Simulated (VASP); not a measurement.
# CuSbS2 (Pnma) in VASP: further runs, part 2 of 2

VASP 6.6.1.

**3. Single point, r2SCAN**

POSCAR reads:

```
CuSbS2
1.0
    6.0160000000      0.0000000000      0.0000000000
    0.0000000000      3.7968000000      0.0000000000
    0.0000000000      0.0000000000     14.4990000000
Cu Sb S
4 4 8
Direct
    0.7463000000      0.7500000000      0.1721000000
    0.7537000000      0.2500000000      0.6721000000
    0.2463000000      0.7500000000      0.3279000000
    0.2537000000      0.2500000000      0.8279000000
    0.2245000000      0.2500000000      0.0636000000
    0.2755000000      0.7500000000      0.5636000000
    0.7245000000      0.2500000000      0.4364000000
    0.7755000000      0.7500000000      0.9364000000
    0.6240000000      0.2500000000      0.0960000000
    0.8760000000      0.7500000000      0.5960000000
    0.1240000000      0.2500000000      0.4040000000
    0.3760000000      0.7500000000      0.9040000000
    0.1310000000      0.7500000000      0.1787000000
    0.3690000000      0.2500000000      0.6787000000
    0.6310000000      0.7500000000      0.3213000000
    0.8690000000      0.2500000000      0.8213000000
```

INCAR.step1 reads:

```
SYSTEM = CuSbS2
ALGO     = Normal         ! electronic algorithm
EDIFF    = 1E-5           ! SCF threshold, eV
ENCUT    = 660            ! plane-wave cutoff, eV
GGA      = PE             ! functional
GGA_COMPAT= .FALSE.      
ISMEAR   = 0              ! smearing method
LASPH    = .TRUE.         ! aspherical terms in the spheres
LCHARG   = .FALSE.        ! write CHGCAR
LREAL    = .FALSE.        ! projectors in reciprocal space
LUSENCCL = .FALSE.      
LWAVE    = .TRUE.         ! write WAVECAR
NBANDS   = 70             ! bands
NELM     = 120            ! most SCF steps
PREC     = Accurate       ! precision mode
SIGMA    = 0.01           ! smearing width, eV
```

INCAR.step2 reads:

```
SYSTEM = CuSbS2
ALGO     = Normal         ! electronic algorithm
EDIFF    = 1E-6           ! SCF threshold, eV
ENCUT    = 660            ! plane-wave cutoff, eV
GGA_COMPAT= .FALSE.      
ISIF     = 2              ! what is computed and relaxed
ISMEAR   = 0              ! smearing method
ISTART   = 1            
LASPH    = .TRUE.         ! aspherical terms in the spheres
LCHARG   = .FALSE.        ! write CHGCAR
LMIXTAU  = .TRUE.       
LREAL    = .FALSE.        ! projectors in reciprocal space
LUSENCCL = .FALSE.      
LWAVE    = .FALSE.        ! write WAVECAR
METAGGA  = R2SCAN         ! meta-GGA
NBANDS   = 70             ! bands
NELM     = 120            ! most SCF steps
PREC     = Accurate       ! precision mode
SIGMA    = 0.01           ! smearing width, eV
```

KPOINTS reads:

```
k-points
0
G
  2 4 2
  0 0 0
```

Potentials or basis: VASP PAW PBE potentials, release 64 (Cu, Sb, S).

Command:

```bash
cat potpaw_PBE.64/Cu/POTCAR potpaw_PBE.64/Sb/POTCAR potpaw_PBE.64/S/POTCAR > POTCAR
cp INCAR.step1 INCAR
mpirun -np 1 vasp_std > vasp.out
cp INCAR.step2 INCAR
mpirun -np 1 vasp_std > vasp.out
```

OUTCAR:

```text
SYSTEM = CuSbS2
   EDIFF = 1E-6
   ENCUT = 660
   ISIF = 2
   ISMEAR = 0
   ISTART = 1
   LASPH = .TRUE.
   LREAL = .FALSE.
   METAGGA = R2SCAN
   NELM = 120
   PREC = Accurate

 ion  position               nearest neighbor table
   1  0.746  0.750  0.172-  15 2.27   9 2.32   9 2.32  13 2.32
   2  0.754  0.250  0.672-  16 2.27  10 2.32  10 2.32  14 2.32
   3  0.246  0.750  0.328-  13 2.27  11 2.32  11 2.32  15 2.32
   4  0.254  0.250  0.828-  14 2.27  12 2.32  12 2.32  16 2.32
   5  0.224  0.250  0.064-   9 2.45  13 2.59  13 2.59  12 3.13  12 3.13   8 3.78   8 3.78
   6  0.276  0.750  0.564-  10 2.45  14 2.59  14 2.59  11 3.13  11 3.13   7 3.78   7 3.78
   7  0.724  0.250  0.436-  11 2.45  15 2.59  15 2.59  10 3.13  10 3.13   6 3.78   6 3.78
   8  0.776  0.750  0.936-  12 2.45  16 2.59  16 2.59   9 3.13   9 3.13   5 3.78   5 3.78
   9  0.624  0.250  0.096-   1 2.32   1 2.32   5 2.45   8 3.13   8 3.13
  10  0.876  0.750  0.596-   2 2.32   2 2.32   6 2.45   7 3.13   7 3.13
  11  0.124  0.250  0.404-   3 2.32   3 2.32   7 2.45   6 3.13   6 3.13
  12  0.376  0.750  0.904-   4 2.32   4 2.32   8 2.45   5 3.13   5 3.13
  13  0.131  0.750  0.179-   3 2.27   1 2.32   5 2.59   5 2.59
  14  0.369  0.250  0.679-   4 2.27   2 2.32   6 2.59   6 2.59
  15  0.631  0.750  0.321-   1 2.27   3 2.32   7 2.59   7 2.59
  16  0.869  0.250  0.821-   2 2.27   4 2.32   8 2.59   8 2.59

  LATTYP: Found a simple orthorhombic cell.
 ALAT       =     3.7968000000
 B/A-ratio  =     1.5844922040
 C/A-ratio  =     3.8187420986

  Lattice vectors:

 A1 = (   0.0000000000,  -3.7968000000,   0.0000000000)
 A2 = (   6.0160000000,   0.0000000000,   0.0000000000)
 A3 = (   0.0000000000,   0.0000000000,  14.4990000000)

Analysis of symmetry for initial positions (statically):
=====================================================================
 Subroutine PRICEL returns:
 Original cell was already a primitive cell.

 Routine SETGRP: Setting up the symmetry group for a
 simple orthorhombic supercell.

 Subroutine GETGRP returns: Found  8 space group operations
 (whereof  2 operations were pure point group operations)
 out of a pool of  8 trial point group operations.

The static configuration has the point symmetry S_2 .
 The point group associated with its full space group is D_2h.

Analysis of symmetry for dynamics (positions and initial velocities):
=====================================================================
 Subroutine PRICEL returns:
 Original cell was already a primitive cell.

 Routine SETGRP: Setting up the symmetry group for a
 simple orthorhombic supercell.

 Subroutine GETGRP returns: Found  8 space group operations
 (whereof  2 operations were pure point group operations)
 out of a pool of  8 trial point group operations.

The dynamic configuration has the point symmetry S_2 .
 The point group associated with its full space group is D_2h.

 Subroutine INISYM returns: Found  8 space group operations
 (whereof  2 operations are pure point group operations),
 and found     1 'primitive' translations

----------------------------------------------------------------------------------------

                                     Primitive cell

  volume of cell :     331.1796

  direct lattice vectors                    reciprocal lattice vectors
     6.016000000  0.000000000  0.000000000     0.166223404  0.000000000  0.000000000
[... 80 lines left out ...]
  0.500000  0.250000  0.500000      2.000000
  0.000000  0.500000  0.500000      1.000000
  0.500000  0.500000  0.500000      1.000000
   k-points           NKPTS =     12   k-points in BZ     NKDIM =     12   number of bands    NBANDS=     70
   number of dos      NEDOS =    301   number of ions     NIONS =     16
   total plane-waves  NPLWV = 201600
   dimension x,y,z NGX =    50 NGY =   32 NGZ =  126
   dimension x,y,z NGXF=   100 NGYF=   64 NGZF=  252
   ions per type =               4   4   8
   NGX,Y,Z   is equivalent  to a cutoff of  13.82, 14.01, 14.45 a.u.
   NGXF,Y,Z  is equivalent  to a cutoff of  27.63, 28.02, 28.89 a.u.
 SYSTEM =  CuSbS2
   PREC   = accura    normal or accurate (medium, high low for compatibility)
   ISTART =      1    job   : 0-new  1-cont  2-samecut
   ICHARG =      0    charge: 1-file 2-atom 10-const
   ISPIN  =      1    spin polarized calculation?
   LNONCOLLINEAR =      F non collinear calculations
   LSORBIT =      F    spin-orbit coupling
   LASPH  =      T    aspherical Exc in radial PAW
   ENCUT  =  660.0 eV  48.51 Ry    6.96 a.u.  12.60  7.95 30.37*2*pi/ulx,y,z
   NELM   =    120;   NELMIN=  2; NELMDL=  0     # of ELM steps
   EDIFF  = 0.1E-05   stopping-criterion for ELM
   LREAL  =      F    real-space projection
   EDIFFG = 0.1E-04   stopping-criterion for IOM
   NSW    =      0    number of steps for IOM
   IBRION =     -1    ionic relax: 0-MD 1-quasi-New 2-CG
   NFREE  =      0    steps in history (QN), initial steepest desc. (CG)
   ISIF   =      2    stress and relaxation
   ISYM   =      2    0-nonsym 1-usesym 2-fastsym
   POTIM  = 0.5000    time-step for ionic-motion
   TEBEG  =    0.0;   TEEND  =   0.0 temperature during run
   PSTRESS=    0.0 pullay stress
   NELECT =     112.0000    total number of electrons
   NUPDOWN=      -1.0000    fix difference up-down
   EMIN   =  10.00;   EMAX   =-10.00  energy-range for DOS
   EFERMI =   0.00;   METHOD = LEGACY
   ISMEAR =     0;   SIGMA  =   0.01  broadening in eV -4-tet -1-fermi 0-gaus
   EFERMI_NEDOS =   21; number of points for ismear=-14 and -15
   IALGO  =     38    algorithm
   IMIX   =      4    mixing-type and parameters
     AMIX     =   0.40;   BMIX     =  1.00
     AMIX_MAG =   1.60;   BMIX_MAG =  1.00
  volume/ion in A,a.u.               =      20.70       139.68
  Fermi-wavevector in a.u.,A,eV,Ry     =   1.140581  2.155386 17.700174  1.300926
  Thomas-Fermi vector in A             =   2.277283
   LORBIT       =      0    0 simple, 1 ext, 2 COOP (PROOUT), +10 PAW based schemes
   METAGGA = R2SCAN    functional components
   LHFCALC =     F    Hartree Fock is set to
   AEXX    =    0.0000 exact exchange contribution
   IVDW    =     0    specifies the selected vdW correction
   LEPSILON=     F    determine dielectric tensor
   LRPA    =     F    only Hartree local field effects (RPA)
 non-spin polarized calculation
 Gauss-broadening in eV      SIGMA  =   0.01
  energy-cutoff  :      660.00
  volume of cell :      331.18
 maximum number of plane-waves:     12788
   NGX = 25   NGY = 15   NGZ = 61

 number of electron     111.9999985 magnetization

 Free energy of the ion-electron system (eV)
  ---------------------------------------------------
  ext. energy  EPLUGINS =         0.00000000
  ---------------------------------------------------
  free energy    TOTEN  =      -215.33090227 eV

  energy without entropy =     -215.33090227  energy(sigma->0) =     -215.33090227

 E-fermi :   5.9396     XC(G=0): -10.4603

 val. band max:        5.8593986239   @ k =   0.0000   0.0000   0.0000
 cond. band min:       6.9324464924   @ k =   0.5000   0.5000   0.5000
 fundamental gap:      1.0730478685
 Fermi energy:         5.9395533525

 k-point     1 :       0.0000    0.0000    0.0000
  band No.  band energies     occupation
      1      -9.6019      2.00000
      2      -9.3220      2.00000
      3      -9.1390      2.00000
      4      -8.7405      2.00000
      5      -7.8979      2.00000
      6      -7.8132      2.00000
[... 841 lines left out ...]
     67       9.3886      0.00000
     68       9.3886      0.00000
 [bands above 68 left out]

------------------------ aborting loop because EDIFF is reached ----------------------------------------

  FORCE on cell =-STRESS in cart. coord.  units (eV):
  Direction    XX          YY          ZZ          XY          YZ          ZX
  --------------------------------------------------------------------------------------
  -------------------------------------------------------------------------------------
  Total        1.0525402     -0.5069096     -0.4885096      0.0000000      0.0000000      0.0000000
  in kB        5.0919680     -2.4523222     -2.3633068      0.0000000      0.0000000      0.0000000
  external PRESSURE =       0.0921130 kB  Pullay stress =       0.0000000 kB

 VOLUME and BASIS-vectors are now :
 -----------------------------------------------------------------------------
  energy-cutoff  :      660.00
  volume of cell :      331.18
      direct lattice vectors                 reciprocal lattice vectors
     6.016000000  0.000000000  0.000000000     0.166223404  0.000000000  0.000000000
     0.000000000  3.796800000  0.000000000     0.000000000  0.263379688  0.000000000
     0.000000000  0.000000000 14.499000000     0.000000000  0.000000000  0.068970274

 POSITION                                       TOTAL-FORCE (eV/Angst)
 -----------------------------------------------------------------------------------
      4.48974      2.84760      2.49528         0.092605      0.000000     -0.071073
      4.53426      0.94920      9.74478        -0.092605     -0.000000     -0.071073
      1.48174      2.84760      4.75422         0.092605     -0.000000      0.071073
      1.52626      0.94920     12.00372        -0.092605     -0.000000      0.071073
      1.35059      0.94920      0.92214         0.052065      0.000000      0.131372
      1.65741      2.84760      8.17164        -0.052065      0.000000      0.131372
[... 8 lines left out ...]
      3.79610      2.84760      4.65853        -0.217299      0.000000      0.215174
      5.22790      0.94920     11.90803         0.217299     -0.000000      0.215174
 -----------------------------------------------------------------------------------
    total drift:                                0.000000     -0.000000     -0.000000

  FREE ENERGIE OF THE ION-ELECTRON SYSTEM (eV)
  ---------------------------------------------------
  free  energy   TOTEN  =      -215.3309022696 eV

  energy  without entropy=     -215.3309022696  energy(sigma->0) =     -215.33090227
```

Run time: 3.6 min. Hardware: 1 × NVIDIA H100 80GB with 1 thread of AMD EPYC 7R13 (Zen 3), shared host; peak memory 1.6 GiB.

What came out:

```
Free energy            : -215.3309 eV
Pressure               : 0.0 GPa
Largest force          : 0.306 eV/Å
Band gap on the k mesh : 1.07 eV (least direct gap 1.21 eV)
```

Forces in eV/Å, atoms in the order of the input:
```
Cu   0.093  0.000 -0.071
Cu  -0.093  0.000 -0.071
Cu   0.093  0.000  0.071
Cu  -0.093  0.000  0.071
Sb   0.052  0.000  0.131
Sb  -0.052  0.000  0.131
Sb   0.052  0.000 -0.131
Sb  -0.052  0.000 -0.131
S    0.141  0.000  0.069
S   -0.141  0.000  0.069
S    0.141  0.000 -0.069
S   -0.141  0.000 -0.069
S   -0.217  0.000 -0.215
S    0.217  0.000 -0.215
S   -0.217  0.000  0.215
S    0.217  0.000  0.215
```

Caveat: the k points lie up to 0.52 Å⁻¹ apart; the PAW data sets were made with another functional, which shifts forces and pressure a little; spin-orbit coupling is left out, which moves the levels of the heavy elements. A k mesh can miss the band edges.
